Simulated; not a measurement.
Run this with the program through its Python package and show what comes out.

Script `drho.py`:
```python
"""Density of TlBr less that of its sublattices."""

import dft
import numpy as np

VECTORS = np.array([
    [0.0, 3.342042, 3.342042],
    [3.342042, 0.0, 3.342042],
    [3.342042, 3.342042, 0.0],
])
SITES = [
    ("Tl", [0.0, 0.0, 0.0]),
    ("Br", [0.5, 0.5, 0.5]),
]


def build(cell):
    crystal = dft.Crystal(lattice=dft.Lattice.of(cell))
    for symbol, position in SITES:
        crystal = crystal.atom(symbol, position)
    return crystal

# same cell, cutoff and mesh for the crystal and its parts
def solve(crystal):
    return (
        crystal.calculation()
        .functional("pbesol")
        .occupations("fermi_dirac", width=0.1)  # fractional filling near the Fermi level
        .basis(460, grid_basis="typed")
        .kpoints(6, 6, 6)
        .density()
        .run(threads=1)
    )


whole = solve(build(VECTORS))
difference = whole.density().channels[0].density_e_per_ang3.copy()
binding = whole.report["free_energy_ev"]
for element in ["Tl", "Br"]:
    part = dft.Crystal(lattice=dft.Lattice.of(VECTORS))
    for symbol, position in SITES:
        if symbol == element:
            part = part.atom(symbol, position)
    alone = solve(part)
    difference -= alone.density().channels[0].density_e_per_ang3
    binding -= alone.report["free_energy_ev"]
    print(f"{element} sublattice: {alone.report['n_electrons']:g} electrons, {alone.report['n_iterations']} iterations")

voxel = abs(np.linalg.det(VECTORS)) / difference.size
print(f"energy of the crystal less its unpolarised sublattices: {binding / len(SITES):.4f} eV/atom")
print(f"net charge of the difference {difference.sum() * voxel:.5f} e, charge rearranged {0.5 * np.abs(difference).sum() * voxel:.3f} e")
print(f"extremes {difference.min():.4f} and {difference.max():.4f} e/A^3")
for (symbol, position) in SITES:
    index = tuple(int(round(p * n)) % n for p, n in zip(position, difference.shape))
    print(f"  change of the pseudo-density at the grid point nearest {symbol}: {difference[index]:+.4f} e/A^3")
```

Output of `python drho.py`:
```text
Tl sublattice: 13 electrons, 6 iterations
Br sublattice: 7 electrons, 6 iterations
energy of the crystal less its unpolarised sublattices: -2.0446 eV/atom
net charge of the difference -0.00000 e, charge rearranged 0.299 e
extremes -0.0381 and 0.0278 e/A^3
  change of the pseudo-density at the grid point nearest Tl: -0.0381 e/A^3
  change of the pseudo-density at the grid point nearest Br: -0.0170 e/A^3
```

Spin-orbit coupling, which matters for elements this heavy, is left out. The fields are valence quantities on the plane-wave grid; their values near the nuclei depend on the potentials. The structure comes from a database of computed cells and needn't be a stable or known phase. Charge moved counts every rearrangement, bonding and polarisation too, and is no transfer between atoms; the bare sublattices are artificial references. Values near the nuclei depend on the potentials. Run time: 3.1 s on 1 thread of Arm Neoverse V2, with other jobs on the host, peak memory 0.37 GiB.
